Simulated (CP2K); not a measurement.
# KI (Fm-3m) in CP2K: settings compared, part 2 of 2

CP2K 2026.2. Earlier steps stand in the parts before.

## Step 3: Band structure, r2SCAN

ki_bands.inp reads:

```
&GLOBAL
  PROJECT ki_bands
  RUN_TYPE ENERGY_FORCE
  PRINT_LEVEL LOW
&END GLOBAL
&FORCE_EVAL
  METHOD QS
  STRESS_TENSOR ANALYTICAL
  &DFT
    BASIS_SET_FILE_NAME BASIS_MOLOPT_UZH
    POTENTIAL_FILE_NAME POTENTIAL_UZH
    &MGRID
      CUTOFF 675
      REL_CUTOFF 60
      NGRIDS 4
    &END MGRID
    &QS
      METHOD GPW
      EPS_DEFAULT 1.0E-9
    &END QS
    &KPOINTS
      SCHEME MONKHORST-PACK 7 7 7
      GAMMA_CENTERED T
      SYMMETRY T
      SYMMETRY_BACKEND SPGLIB
    &END KPOINTS
    &SCF
      SCF_GUESS ATOMIC
      EPS_SCF 1.0E-6
      MAX_SCF 100
      ADDED_MOS 10
      CHOLESKY OFF
      EPS_EIGVAL 1.0E-7
      &DIAGONALIZATION ON
        ALGORITHM STANDARD
      &END DIAGONALIZATION
      &MIXING ON
        METHOD BROYDEN_MIXING
        ALPHA 0.4
        BETA 1.5
        NBUFFER 8
      &END MIXING
      &SMEAR ON
        METHOD FERMI_DIRAC
        ELECTRONIC_TEMPERATURE 1160.45
      &END SMEAR
    &END SCF
    &XC
      &XC_FUNCTIONAL
        &MGGA_X_R2SCAN
        &END MGGA_X_R2SCAN
        &MGGA_C_R2SCAN
        &END MGGA_C_R2SCAN
      &END XC_FUNCTIONAL
    &END XC
    &PRINT
      &KPOINTS ON
      &END KPOINTS
      &MULLIKEN ON
      &END MULLIKEN
      &MO ON
        ENERGIES T
        OCCUPATION_NUMBERS T
        &EACH
          QS_SCF 0
        &END EACH
        ADD_LAST NUMERIC
      &END MO
      &BAND_STRUCTURE
        FILE_NAME bands.bs
        ADDED_MOS 2
        &KPOINT_SET
          UNITS B_VECTOR
          NPOINTS 8
          SPECIAL_POINT GAMMA 0.00000000 0.00000000 0.00000000
          SPECIAL_POINT X 0.50000000 0.00000000 0.50000000
          SPECIAL_POINT W 0.50000000 0.25000000 0.75000000
          SPECIAL_POINT K 0.37500000 0.37500000 0.75000000
          SPECIAL_POINT GAMMA 0.00000000 0.00000000 0.00000000
          SPECIAL_POINT L 0.50000000 0.50000000 0.50000000
          SPECIAL_POINT U 0.62500000 0.25000000 0.62500000
          SPECIAL_POINT W 0.50000000 0.25000000 0.75000000
          SPECIAL_POINT L 0.50000000 0.50000000 0.50000000
          SPECIAL_POINT K 0.37500000 0.37500000 0.75000000
        &END KPOINT_SET
        &KPOINT_SET
          UNITS B_VECTOR
          NPOINTS 8
          SPECIAL_POINT U 0.62500000 0.25000000 0.62500000
          SPECIAL_POINT X 0.50000000 0.00000000 0.50000000
        &END KPOINT_SET
      &END BAND_STRUCTURE
    &END PRINT
  &END DFT
  &SUBSYS
    &CELL
      A 4.9960983178 0.0000000000 0.0000000000
      B 2.4980491589 4.3267480630 0.0000000000
      C 2.4980491589 1.4422493543 4.0792971945
      PERIODIC XYZ
    &END CELL
    &COORD
      SCALED
      I   0.5000000000 0.5000000000 0.5000000000
      K   0.0000000000 0.0000000000 0.0000000000
    &END COORD
    &KIND I
      BASIS_SET TZVP-MOLOPT-SCAN-GTH-q7
      POTENTIAL GTH-SCAN-q7
    &END KIND
    &KIND K
      BASIS_SET TZVP-MOLOPT-SCAN-GTH-q9
      POTENTIAL GTH-SCAN-q9
    &END KIND
    &PRINT
      &ATOMIC_COORDINATES ON
      &END ATOMIC_COORDINATES
      &CELL ON
      &END CELL
      &SYMMETRY ON
      &END SYMMETRY
    &END PRINT
  &END SUBSYS
  &PRINT
    &FORCES ON
    &END FORCES
    &STRESS_TENSOR ON
    &END STRESS_TENSOR
  &END PRINT
&END FORCE_EVAL
```

Potentials or basis: POTENTIAL_UZH I GTH-SCAN-q7, K GTH-SCAN-q9; TZVP-MOLOPT-SCAN-GTH basis.

Started as:

```
$ OMP_NUM_THREADS=1 cp2k.psmp -i ki_bands.inp -o ki_bands.out
```

ki_bands.out:

```text

 CP2K| version string:                                       CP2K version 2026.2
 CP2K| Input file name                                              ki_bands.inp

 GLOBAL| Force Environment number                                              1
 GLOBAL| Basis set file name                                    BASIS_MOLOPT_UZH
 GLOBAL| Potential file name                                       POTENTIAL_UZH
 GLOBAL| MM Potential file name                                     MM_POTENTIAL
 GLOBAL| Coordinate file name                                      __STD_INPUT__
 GLOBAL| Method name                                                        CP2K
 GLOBAL| Project name                                                   ki_bands
 GLOBAL| Run type                                                   ENERGY_FORCE
 GLOBAL| FFT library                                                       FFTW3
 GLOBAL| Diagonalization library                                       ScaLAPACK
 GLOBAL| Cholesky decomposition library                                ScaLAPACK
 GLOBAL| DGEMM library                                                      BLAS
 GLOBAL| Direct generalized diagonalization requested                          F
 GLOBAL| Matrix multiplication library                                 ScaLAPACK
 GLOBAL| Global print level                                                  LOW
 GLOBAL| Total number of message passing processes                             1
 GLOBAL| Number of threads for this process                                    1
 GLOBAL| CPU model name                                                  UNKNOWN

 CELL| Volume [angstrom^3]:                                            88.181591
[... 508 lines left out ...]
 KPOINTS| Number of k-point sets                                               2
 KPOINTS| Number of added MOs/bands                                            2
 KPOINTS| Number of k-points in set    1                                      73
 KPOINTS| In units of b-vector [2pi/Bohr]
 KPOINTS| Special point     1       GAMMA     0.000000     0.000000     0.000000
 KPOINTS| Special point     2           X     0.500000     0.000000     0.500000
 KPOINTS| Special point     3           W     0.500000     0.250000     0.750000
 KPOINTS| Special point     4           K     0.375000     0.375000     0.750000
 KPOINTS| Special point     5       GAMMA     0.000000     0.000000     0.000000
 KPOINTS| Special point     6           L     0.500000     0.500000     0.500000
 KPOINTS| Special point     7           U     0.625000     0.250000     0.625000
 KPOINTS| Special point     8           W     0.500000     0.250000     0.750000
 KPOINTS| Special point     9           L     0.500000     0.500000     0.500000
 KPOINTS| Special point    10           K     0.375000     0.375000     0.750000
 KPOINTS| Number of k-points in set    2                                       9
 KPOINTS| In units of b-vector [2pi/Bohr]
 KPOINTS| Special point     1           U     0.625000     0.250000     0.625000
 KPOINTS| Special point     2           X     0.500000     0.000000     0.500000

 ENERGY| Total FORCE_EVAL ( QS ) energy [hartree]            -39.863111505282248

 FORCES| Atomic forces [hartree/bohr]
 FORCES|   Atom     x               y               z               |f|
 FORCES|      1  1.37822184E-11 -1.57326919E-12 -4.48129183E-12   1.45776094E-11
 FORCES|      2  3.45592109E-14  2.41595438E-14  8.01288373E-16   4.21742181E-14
 FORCES| Sum     1.38167776E-11 -1.54910964E-12 -4.48049054E-12
 FORCES| Total atomic force                                       1.46074597E-11

 STRESS| Analytical stress tensor [bar]
 STRESS|                        x                   y                   z
 STRESS|      x        1.90671569452E+03  -1.32006148509E-01  -9.37397112689E-02
 STRESS|      y       -1.32006148509E-01   1.90686493807E+03  -5.65977729408E-02
 STRESS|      z       -9.37397112689E-02  -5.65977729408E-02   1.90690455378E+03
 STRESS| 1/3 Trace                                             1.90682839546E+03
 STRESS| Determinant                                           6.93321754003E+09

 STRESS| Eigenvectors and eigenvalues of the analytical stress tensor [bar]
 STRESS|                        1                   2                   3
 STRESS| Eigenvalues   1.90659939400E+03   1.90694108221E+03   1.90694471017E+03
 STRESS|      x           0.812176163152     -0.583377377130     -0.006380898043
 STRESS|      y           0.475726626160      0.668557097505     -0.571590399270
 STRESS|      z           0.337718902594      0.461196534276      0.820514289700
```

Results:

| Quantity | Value |
| --- | --- |
| Free energy | -1084.7304 eV |
| Pressure | 0.2 GPa |
| Band gap on the k mesh | 4.57 eV, direct |
| Band gap along the path | 4.57 eV, direct |
| Mulliken charges | I -0.59; K +0.59 e |

Levels at the corners of the path, in eV from the valence-band top:
| point | band 4 | band 5 | band 6 | band 7 | band 8 | band 9 | band 10 | band 11 | band 12 | band 13 |
| --- | --- | --- | --- | --- | --- | --- | --- | --- | --- | --- |
| Γ | -12.36 | -10.75 | 0.00 | 0.00 | 0.00 | 4.57 | 7.69 | 7.69 | 7.69 | 8.27 |
| X | -12.38 | -10.59 | -1.01 | -0.37 | -0.37 | 5.88 | 6.55 | 9.09 | 9.57 | 9.64 |
| W | -12.39 | -10.54 | -0.74 | -0.74 | -0.59 | 7.31 | 7.31 | 7.46 | 9.08 | 9.86 |
| K | -12.38 | -10.54 | -0.87 | -0.75 | -0.38 | 6.46 | 7.45 | 8.42 | 9.25 | 9.53 |
| Γ | -12.36 | -10.75 | 0.00 | 0.00 | 0.00 | 4.57 | 7.69 | 7.69 | 7.69 | 8.27 |
| L | -12.37 | -10.46 | -1.31 | -0.33 | -0.33 | 6.18 | 8.48 | 9.38 | 9.38 | 9.81 |
| U | -12.38 | -10.54 | -0.87 | -0.75 | -0.38 | 6.46 | 7.45 | 8.42 | 9.25 | 9.53 |
| W | -12.39 | -10.54 | -0.74 | -0.74 | -0.59 | 7.31 | 7.31 | 7.46 | 9.08 | 9.86 |
| L | -12.37 | -10.46 | -1.31 | -0.33 | -0.33 | 6.18 | 8.48 | 9.38 | 9.38 | 9.81 |
| K | -12.38 | -10.54 | -0.87 | -0.75 | -0.38 | 6.46 | 7.45 | 8.42 | 9.25 | 9.53 |
| U | -12.38 | -10.54 | -0.87 | -0.75 | -0.38 | 6.46 | 7.45 | 8.42 | 9.25 | 9.53 |
| X | -12.38 | -10.59 | -1.01 | -0.37 | -0.37 | 5.88 | 6.55 | 9.09 | 9.57 | 9.64 |

Caveat: Mulliken charges move with the basis; spin-orbit coupling is left out, which moves the levels of the heavy elements; the basis of atomic orbitals isn't converged, which shifts pressures, moduli and gaps.

## Step 4: Band structure, TB-mBJ

ki_bands.inp: that of step 3 with these lines changed.

```diff
@@ -2,3 +2,3 @@
   PROJECT ki_bands
-  RUN_TYPE ENERGY_FORCE
+  RUN_TYPE ENERGY
   PRINT_LEVEL LOW
@@ -7,3 +7,2 @@
   METHOD QS
-  STRESS_TENSOR ANALYTICAL
   &DFT
@@ -14,3 +13,3 @@
       REL_CUTOFF 60
-      NGRIDS 4
+      NGRIDS 5
     &END MGRID
@@ -18,3 +17,3 @@
       METHOD GPW
-      EPS_DEFAULT 1.0E-9
+      EPS_DEFAULT 1.0E-10
     &END QS
@@ -44,3 +43,3 @@
         METHOD FERMI_DIRAC
-        ELECTRONIC_TEMPERATURE 1160.45
+        ELECTRONIC_TEMPERATURE [K] 1160.452
       &END SMEAR
@@ -49,6 +48,6 @@
       &XC_FUNCTIONAL
-        &MGGA_X_R2SCAN
-        &END MGGA_X_R2SCAN
-        &MGGA_C_R2SCAN
-        &END MGGA_C_R2SCAN
+        &MGGA_X_TB09
+        &END MGGA_X_TB09
+        &LDA_C_PW
+        &END LDA_C_PW
       &END XC_FUNCTIONAL
@@ -70,3 +69,3 @@
         FILE_NAME bands.bs
-        ADDED_MOS 2
+        ADDED_MOS 4
         &KPOINT_SET
@@ -107,8 +106,8 @@
     &KIND I
-      BASIS_SET TZVP-MOLOPT-SCAN-GTH-q7
-      POTENTIAL GTH-SCAN-q7
+      BASIS_SET TZVP-MOLOPT-PBE-GTH-q7
+      POTENTIAL GTH-PBE-q7
     &END KIND
     &KIND K
-      BASIS_SET TZVP-MOLOPT-SCAN-GTH-q9
-      POTENTIAL GTH-SCAN-q9
+      BASIS_SET TZVP-MOLOPT-PBE-GTH-q9
+      POTENTIAL GTH-PBE-q9
     &END KIND
@@ -119,4 +118,2 @@
       &END CELL
-      &SYMMETRY ON
-      &END SYMMETRY
     &END PRINT
@@ -126,4 +123,2 @@
     &END FORCES
-    &STRESS_TENSOR ON
-    &END STRESS_TENSOR
   &END PRINT
```

Potentials or basis: POTENTIAL_UZH I GTH-PBE-q7, K GTH-PBE-q9; TZVP-MOLOPT-PBE-GTH basis.

Started as:

```
$ OMP_NUM_THREADS=1 cp2k.psmp -i ki_bands.inp -o ki_bands.out
```

Results (log left out):

```
Band gap on the k mesh  : 4.45 eV, direct
Band gap along the path : 4.45 eV, direct
Mulliken charges        : I -0.94; K +0.94 e
```

Levels at the corners of the path, in eV from the valence-band top:
| point | band 6 | band 7 | band 8 | band 9 | band 10 | band 11 |
| --- | --- | --- | --- | --- | --- | --- |
| Γ | 0.00 | 0.00 | 0.00 | 4.45 | 6.85 | 6.85 |
| X | -0.96 | -0.36 | -0.36 | 5.37 | 6.11 | 8.00 |
| W | -0.70 | -0.70 | -0.58 | 6.91 | 6.92 | 6.92 |
| K | -0.82 | -0.72 | -0.37 | 6.04 | 6.97 | 8.10 |
| Γ | 0.00 | 0.00 | 0.00 | 4.45 | 6.85 | 6.85 |
| L | -1.25 | -0.33 | -0.33 | 6.02 | 8.04 | 8.76 |
| U | -0.82 | -0.72 | -0.37 | 6.04 | 6.97 | 8.10 |
| W | -0.70 | -0.70 | -0.58 | 6.91 | 6.92 | 6.92 |
| L | -1.25 | -0.33 | -0.33 | 6.02 | 8.04 | 8.76 |
| K | -0.82 | -0.72 | -0.37 | 6.04 | 6.97 | 8.10 |
| U | -0.82 | -0.72 | -0.37 | 6.04 | 6.97 | 8.10 |
| X | -0.96 | -0.36 | -0.36 | 5.37 | 6.11 | 8.00 |

Caveat: Mulliken charges move with the basis; this is a model potential without an energy functional, so only levels have meaning; the potentials were made for another functional, which shifts forces and pressure; spin-orbit coupling is left out, which moves the levels of the heavy elements; the basis of atomic orbitals isn't converged, which shifts pressures, moduli and gaps.

## Step 5: Summary

| level | potentials or basis | EPS_DEFAULT | NGRIDS | points a segment of the path (NPOINTS) | bands added on the path | CUTOFF of the grids | gap on the mesh (eV) | pressure (GPa) |
| --- | --- | --- | --- | --- | --- | --- | --- | --- |
| PBEsol | POTENTIAL_UZH I GTH-PBE-q7, K GTH-PBE-q9; TZVP-MOLOPT-PBE-GTH basis | 1.0E-10 | 4 | 10 | 6 | 450 Ry | 3.75 | -0.2 |
| r2SCAN | POTENTIAL_UZH I GTH-SCAN-q7, K GTH-SCAN-q9; TZVP-MOLOPT-SCAN-GTH basis | 1.0E-9 | 4 | 8 | 2 | 675 Ry | 4.57 | 0.2 |
| TB-mBJ | POTENTIAL_UZH I GTH-PBE-q7, K GTH-PBE-q9; TZVP-MOLOPT-PBE-GTH basis | 1.0E-10 | 5 | 8 | 4 | 675 Ry | 4.45 | - |

Alike in all rows: task band structure; no spin polarisation; cell as given; k mesh 7 × 7 × 7; smearing fermi-dirac 0.1 eV.

Caveats: spin-orbit coupling is left out, which moves the levels of the heavy elements; the basis of atomic orbitals isn't converged, which shifts pressures, moduli and gaps; the potentials were made for another functional, which shifts forces and pressure (some runs); this is a model potential without an energy functional, so only levels have meaning (some runs).

Total energies depend on the potentials used, so only differences within one code and one set of settings carry meaning.

## Step 6: Against experiment

Step 2. Against the measured gap of KI, 6.32 eV (a printed reference work, monograph), the calculated 3.75 eV is off by -2.57 eV. Spin-orbit coupling on I is left out. The value is that of PBEsol in an atomic basis (POTENTIAL_UZH I GTH-PBE-q7, K GTH-PBE-q9; TZVP-MOLOPT-PBE-GTH basis), whose error adds to the functional's,, without temperature or zero-point motion. Semilocal functionals fall short of measured gaps as a rule.

Step 3. Against the measured gap of KI, 6.32 eV (a printed reference work, monograph), the calculated 4.57 eV is off by -1.75 eV. Spin-orbit coupling on I is left out. The value is that of r2SCAN in an atomic basis (POTENTIAL_UZH I GTH-SCAN-q7, K GTH-SCAN-q9; TZVP-MOLOPT-SCAN-GTH basis), whose error adds to the functional's,, without temperature or zero-point motion.

Step 4. A measured gap of KI is 6.32 eV (a printed reference work, monograph); the calculated 4.45 eV misses it by -1.87 eV. Spin-orbit coupling on I is left out. The value is that of TB-mBJ in an atomic basis (POTENTIAL_UZH I GTH-PBE-q7, K GTH-PBE-q9; TZVP-MOLOPT-PBE-GTH basis), whose error adds to the functional's,, without temperature or zero-point motion.
